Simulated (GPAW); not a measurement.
# MgO2 (Pa-3) in GPAW: single point with PBE

Aim: the single point of MgO2 with PBE.

Everything below comes from runs of GPAW 26.7.0. Logs are shortened: lines on timing, memory, paths and dates and some standing lists are left out, and cuts for length are marked. The log counts tension as positive stress, the text compression.

### Step 1. The structure

The structure is cubic, space group Pa-3 (No. 205). Conventional cell: a = 4.829 Å, b = 4.829 Å, c = 4.829 Å, α = 90.00°, β = 90.00°, γ = 90.00°. Around Mg (site symmetry -3) lie 6 O at 2.07 Å. O (site symmetry 3) has 1 O at 1.50 Å as nearest neighbours.

The cell is a database's computed one.

### Step 2. Single point, PBE

run.py reads:

```python
from ase.dft.bandgap import bandgap
from ase.io import read, write
from ase.units import GPa
from gpaw import GPAW, PW

atoms = read('POSCAR')

calc = GPAW(mode=PW(340),
            xc='PBE',
            kpts={'size': (4, 4, 4), 'gamma': True},
            occupations={'name': 'fermi-dirac', 'width': 0.05},
            nbands=71,
            convergence={'density': 1e-05, 'energy': 1e-05},
            maxiter=100,
            txt='gpaw.txt')
atoms.calc = calc
energy = atoms.get_potential_energy()
forces = atoms.get_forces()
stress = atoms.get_stress()
calc.write('gs.gpw')
write('result.traj', atoms)
print(f'Energy: {energy:.6f} eV')
print('Forces (eV/A):')
print(forces.round(4))
print('Stress (GPa):', (stress / GPa).round(3))
print('Fermi level:', round(calc.get_fermi_level(), 4), 'eV')
print(f'Gap: {bandgap(calc)[0]:.4f} eV, direct: {bandgap(calc, direct=True)[0]:.4f} eV')
```

POSCAR reads:

```
MgO2
1.0
    4.8286124700      0.0000000000      0.0000000000
    0.0000000000      4.8286124700      0.0000000000
    0.0000000000      0.0000000000      4.8286124700
Mg O
4 8
Direct
    0.0000000000      0.0000000000      0.0000000000
    0.5000000000      0.0000000000      0.5000000000
    0.5000000000      0.5000000000      0.0000000000
    0.0000000000      0.5000000000      0.5000000000
    0.5894244400      0.9105755600      0.0894244400
    0.9105755600      0.0894244400      0.5894244400
    0.0894244400      0.5894244400      0.9105755600
    0.4105755600      0.4105755600      0.4105755600
    0.5894244400      0.5894244400      0.5894244400
    0.9105755600      0.4105755600      0.0894244400
    0.0894244400      0.9105755600      0.4105755600
    0.4105755600      0.0894244400      0.9105755600
```

Potentials or basis: GPAW PAW data sets (gpaw-data 1.2.1), pw.

Started as:

```
$ OMP_NUM_THREADS=1 python run.py
```

gpaw.txt:

```text
__  _  _
 | _ |_)|_||  |
 |__||  | ||/\| - 26.7.0

Input parameters:
  mode=PW(ecut=340.0),
  convergence={'density': 1e-05, 'energy': 1e-05},
  kpts=MonkhorstPack(size=(4, 4, 4), gamma=True),
  maxiter=100,
  nbands=71,
  occupations=Occupations(name='fermi-dirac', width=0.05),
  xc=XC(name='PBE')

Diagonalizing LCAO Hamiltonian
Converting LCAO to pw mode
    .-----------.
   /|           |
  / O           |
 *  | O         |
 | MgO    O     |
 |  |  O    O   |
 |  .--Mg--O----.
 | /     Mg  O /
 |/           /
 Mg----------*

Atoms  # Å, Bohr magnetons
|    | symbol |        x |        y |        z |    initial magnetic moments |
|----|--------|----------|----------|----------|-----------------------------|
|  0 |     Mg | 0.000000 | 0.000000 | 0.000000 | ( 0.0000,  0.0000,  0.0000) |
|  1 |     Mg | 2.414306 | 0.000000 | 2.414306 | ( 0.0000,  0.0000,  0.0000) |
|  2 |     Mg | 2.414306 | 2.414306 | 0.000000 | ( 0.0000,  0.0000,  0.0000) |
|  3 |     Mg | 0.000000 | 2.414306 | 2.414306 | ( 0.0000,  0.0000,  0.0000) |
|  4 |      O | 2.846102 | 4.396817 | 0.431796 | ( 0.0000,  0.0000,  0.0000) |
|  5 |      O | 4.396817 | 0.431796 | 2.846102 | ( 0.0000,  0.0000,  0.0000) |
|  6 |      O | 0.431796 | 2.846102 | 4.396817 | ( 0.0000,  0.0000,  0.0000) |
|  7 |      O | 1.982510 | 1.982510 | 1.982510 | ( 0.0000,  0.0000,  0.0000) |
|  8 |      O | 2.846102 | 2.846102 | 2.846102 | ( 0.0000,  0.0000,  0.0000) |
|  9 |      O | 4.396817 | 1.982510 | 0.431796 | ( 0.0000,  0.0000,  0.0000) |
| 10 |      O | 0.431796 | 4.396817 | 1.982510 | ( 0.0000,  0.0000,  0.0000) |
| 11 |      O | 1.982510 | 0.431796 | 4.396817 | ( 0.0000,  0.0000,  0.0000) |

Unit cell  # Å
| periodic |        x |        y |        z |  lengths |    angles |
|----------|----------|----------|----------|----------|-----------|
|      yes | 4.828612 | 0.000000 | 0.000000 | 4.828612 | 90.000000 |
|      yes | 0.000000 | 4.828612 | 0.000000 | 4.828612 | 90.000000 |
|      yes | 0.000000 | 0.000000 | 4.828612 | 4.828612 | 90.000000 |

Number of symmetries: 6
Symmetry operations  # r_c * U_cc + t_c -> r_c
|   | kind |            matrix            |
|---|------|------------------------------|
| 0 |  E   |  1, 0, 0,  0, 1, 0,  0, 0, 1 |
| 1 |  C3  |  0, 1, 0,  0, 0, 1,  1, 0, 0 |
| 2 |  C3  |  0, 0, 1,  1, 0, 0,  0, 1, 0 |
| 3 |  S6  |  0, 0,-1, -1, 0, 0,  0,-1, 0 |
| 4 |  S6  |  0,-1, 0,  0, 0,-1, -1, 0, 0 |
| 5 |  i   | -1, 0, 0,  0,-1, 0,  0, 0,-1 |

BZ-sampling:
  Number of BZ points: 64
  Number of IBZ points: 14

  Monkhorst-Pack size: [4, 4, 4]
  Monkhorst-Pack shift: [0.125, 0.125, 0.125]

K-points  # in reciprocal-cell coordinates
|     |                                coordinates |     weight |
|-----|--------------------------------------------|------------|
|   0 | (  0.00000000,   0.00000000,   0.00000000) | 0.01562500 |
|   1 | (  0.25000000,   0.00000000,  -0.25000000) | 0.09375000 |
|   2 | (  0.25000000,   0.00000000,   0.00000000) | 0.09375000 |
|   3 | (  0.25000000,   0.25000000,  -0.25000000) | 0.09375000 |
|   4 | (  0.25000000,   0.25000000,   0.00000000) | 0.09375000 |
|   5 | (  0.25000000,   0.25000000,   0.25000000) | 0.03125000 |
|   6 | (  0.50000000,   0.00000000,   0.00000000) | 0.04687500 |
|   7 | (  0.50000000,   0.00000000,   0.25000000) | 0.09375000 |
|   8 | (  0.50000000,   0.25000000,  -0.25000000) | 0.09375000 |
|   9 | (  0.50000000,   0.25000000,   0.00000000) | 0.09375000 |
| ... |                                            |            |
|  13 | (  0.50000000,   0.50000000,   0.50000000) | 0.01562500 |

Plane wave coefficients: 1628
Cutoff: 340.0 eV

Spin-components: 1 (collinear spins)
Bands:           71
Projectors:      60
Spin-degeneracy: 2
Datatype:        complex128

Parallelization:
  kpt:    1
  domain: 1
  band:   1

Density:
  Valence electrons: 88.0
  Components: 1
  Grid points: [21 21 21]
  Charge: 0.0  # |e|

Potential:
  Grid points: [21 21 21]

species:
  Mg:
    name:    Magnesium
    Z:       12.0
    valence: 10
    core:    2
    charge:  0.0  # [|e|]
    compensation charges:
      type: gauss
      rc: 0.33  # [Å]
      lmax: 2
    cutoffs:
      filter: 1.86  # [Å]
      core: 0.54  # [Å]
    projectors
    | kind |    occ | energy [eV] | rcut [Å] |
    |------|--------|-------------|----------|
    |   2s |  2.000 |     -79.840 |    1.090 |
    |   3s |  2.000 |      -4.705 |    1.090 |
    |   2p |  6.000 |     -46.613 |    1.085 |
    |   3p |  0.000 |      -1.330 |    1.085 |
    |    d |        |       0.000 |    1.037 |

    Using partial waves for Mg as LCAO basis

  O:
    name:    Oxygen
    Z:       8.0
    valence: 6
    core:    2
    charge:  0.0  # [|e|]
    compensation charges:
      type: gauss
      rc: 0.21  # [Å]
      lmax: 2
    cutoffs:
      filter: 1.17  # [Å]
      core: 0.83  # [Å]
    projectors
    | kind |    occ | energy [eV] | rcut [Å] |
    |------|--------|-------------|----------|
    |   2s |  2.000 |     -23.961 |    0.688 |
    |   2p |  4.000 |      -9.029 |    0.598 |
    |    s |        |       3.251 |    0.688 |
    |    p |        |      18.182 |    0.598 |
    |    d |        |       0.000 |    0.619 |

    Using partial waves for O as LCAO basis

Reference energy: -38125.397964  # eV

eigensolver:
  PPCG
  Converge bands: occupied
  niter=2

density mixing:
  MSR1-Mixer
  Pratt-step length: 0.05
  Maximum mixing coefficient: 0.75
  Old densities: 10
  SVD Regularization: 0.005
  Good broyden scale: 1.0
  Trust region scale: 1.0
  Backstep threshold: 4.0
  History deletion threshold: 6.0
  Fourier metric: weight=20.0, sigma=0.015

occupation numbers:
  Fermi-Dirac:
    width: 0.0500  # eV

poisson solver:
  ecut: 2720.0  # eV

xc functional:
  name: PBE with 2 nearest neighbor stencil

convergence criteria:
- Maximum integral of absolute [dens]ity change: 1e-05 electrons / valence electron
- Maximum [total energy] change in last 3 cyles: 1e-05 eV / valence electron
- Maximum integral of absolute [eigenst]ate change: 4e-08 eV^2 / valence electron
maximum number of iterations: 100

SCF iterations
|iter     | |      energy | eigst |  dens |
|---------|-|-------------|-------|-------|
|iter:   1| |  -36.936264 | +0.44 |       |
|iter:   2| |  -36.802422 | -1.25 | -1.03 |
|iter:   3| |  -35.092591 | -1.40 | -1.06 |
|iter:   4| |  -34.927045 | -1.56 | -1.58 |
|iter:   5| |  -34.924929 | -3.42 | -2.40 |
|iter:   6| |  -34.927087 | -4.14 | -2.70 |
|iter:   7| |  -34.927188 | -5.46 | -3.42 |
|iter:   8| |  -34.927190c| -6.64 | -4.09 |
|iter:   9| |  -34.927191c| -7.66c| -4.45 |
|iter:  10| |  -34.927191c| -8.38c| -4.85 |
|iter:  11| |  -34.927191c| -9.75c| -6.00c|

Converged in 11 steps
Energy contributions relative to reference atoms: (reference = -38125.397964)

Energy contributions:
  Kinetic:         -57.169743
  Coulomb:          91.782660
  Zero:             -0.965228
  External:          0.000000
  Xc:              -68.574881
  Entropy:          -0.000000
  Spinorbit:         0.000000
  ----------------------------
  Free energy:     -34.927191
  Extrapolated:    -34.927191

dipole moment: (-13.834533, -13.834533, -13.834533)  # |e|*Ang

Fermi level: 5.856
Eigenvalues  # (at kpt = [0.000, 0.000, 0.000])
| band index |      eig [eV] | occ [0-2] |
|------------|---------------|-----------|
|          0 |       -68.121 |     2.000 |
|        ... |               |           |
|         36 |         2.753 |     2.000 |
|         37 |         2.753 |     2.000 |
|         38 |         2.754 |     2.000 |
|         39 |         4.270 |     2.000 |
|         40 |         4.274 |     2.000 |
|         41 |         4.274 |     2.000 |
[... 8 lines left out ...]
|         50 |        15.733 |     0.000 |
|         51 |        15.734 |     0.000 |
|        ... |               |           |
|         70 |        25.493 |     0.000 |

Gap: 3.799 eV
Transition (v -> c):
  (s=0, k=0, n=43, [0.00, 0.00, 0.00]) -> (s=0, k=3, n=44, [0.25, 0.25, -0.25])
Direct/indirect transitions are different
Direct gap: 4.066 eV
Transition at: (s=0, k=2, n=43, [0.25, 0.00, 0.00])

Forces  # eV/Ang
|        x |        y |        z |
|----------|----------|----------|
| -0.00000 | -0.00000 |  0.00000 |  # Mg   0
| -0.00000 |  0.00000 |  0.00000 |  # Mg   1
|  0.00000 |  0.00000 |  0.00000 |  # Mg   2
|  0.00000 | -0.00000 |  0.00000 |  # Mg   3
| -0.98848 |  0.77065 | -0.76923 |  # O    4
|  0.77065 | -0.76923 | -0.98848 |  # O    5
| -0.76923 | -0.98848 |  0.77065 |  # O    6
|  1.00593 |  1.00593 |  1.00593 |  # O    7
| -1.00593 | -1.00593 | -1.00593 |  # O    8
|  0.76923 |  0.98848 | -0.77065 |  # O    9
| -0.77065 |  0.76923 |  0.98848 |  # O   10
|  0.98848 | -0.77065 |  0.76923 |  # O   11

Stress tensor  # eV/Ang^3
|         x |         y |         z |
|-----------|-----------|-----------|
|  0.848167 | -0.000065 | -0.000065 |
| -0.000065 |  0.848167 | -0.000065 |
| -0.000065 | -0.000065 |  0.848167 |

# Writing to gs.gpw (mode='')
```

Wall time 17 s (1 thread of AMD EPYC 9R45 (Zen 5), shared host); peak memory 0.19 GiB.

The run converged, but some of its settings lie outside the range that counts as converged, so its numbers aren't taken as properties of the crystal.

Results:

```
Free energy            : -34.9272 eV
Pressure               : -135.9 GPa
Largest force          : 1.742 eV/Å
Band gap on the k mesh : 3.80 eV, indirect (least direct gap 4.07 eV)
```

Caveat: the k mesh is coarse; the cutoff is short for stress and forces, so pressures can be off by a GPa or more; the pressure on the cell as given is tens of GPa.
